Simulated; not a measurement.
LuNiC2:

```
Lu Ni C
1.0
     3.44770    0.00000    0.00000
     0.00000    2.22836    2.95700
     0.00000   -2.22836    2.95700
Lu Ni C
1 1 2
Direct
  0.00000 0.99823 0.99823
  0.50000 0.38891 0.38891
  0.50000 0.54479 0.85307
  0.50000 0.85307 0.54479
```

The cell is a database's computed one.

Base run:

* Program: an electronic-structure code
* Functional: r2SCAN
* Potentials or basis: built-in PAW
* Cutoff: 500 eV
* Density cutoff: 2000 eV
* k mesh: 8 × 8 × 8
* Occupations: fermi-dirac, width 0.05 eV
* Spin: collinear spin, ferromagnetic start
* Starting moments: [0.0, 1.0, 0.0, 0.0] μB
* Hubbard terms: Ni d U = 4 eV

Its results: band gap on the k mesh none (metal or under the smearing width); pressure 1.7 GPa; net moment 0.00 μB per cell; largest force 0.353 eV/Å.

Question: After a change of settings the same cell gave: band gap on the k mesh none (metal or under the smearing width); pressure 1.2 GPa; net moment 0.00 μB per cell; largest force 0.229 eV/Å. Which change was it?
A. hubbard terms from Ni d U = 4 eV to Ni d U = 5 eV
B. functional from r2SCAN to PBEsol; cutoff from 500 eV to 420 eV; density cutoff from 2000 eV to 1680 eV; hubbard terms from Ni d U = 4 eV to none; hubbard projectors from ortho-atomic (the default) to none
C. hubbard terms from Ni d U = 4 eV to Ni d U = 2 eV
D. functional from r2SCAN to BLYP; cutoff from 500 eV to 420 eV; density cutoff from 2000 eV to 1680 eV; hubbard terms from Ni d U = 4 eV to none; hubbard projectors from ortho-atomic (the default) to none

Answer: C.

Caveats: the magnetic or orbital state may not be the lowest; spin-orbit coupling is left out, which moves the levels of the heavy elements; the PAW data sets come from PBE, with cores solved anew for the run's functional, which leaves a small shift of forces and pressure; the U is typed as a test and isn't derived for this compound; the density of states is complete only up to the lowest level of the last band computed.

Not every run made on this cell is shown here.

Cost: 8 timed runs behind this (inputs of 4 atoms) took 25 s to 4.2 min of wall time each (median 3.8 min), on 2 threads of various AMD EPYC, Arm Neoverse and Intel Xeon processors. Among them: BLYP band structure, 25 s; PBEsol band structure, 43 s; r2SCAN band structure, 85 s. Launch command: `dft run input.yaml --threads 2 --pin off --max-ram 5632MiB --backend cpu --events-out ev --progress --plain --runs-dir out`. The times give a sense of scale, and aren't a controlled comparison. The hosts were shared with other jobs. The program was a development build.
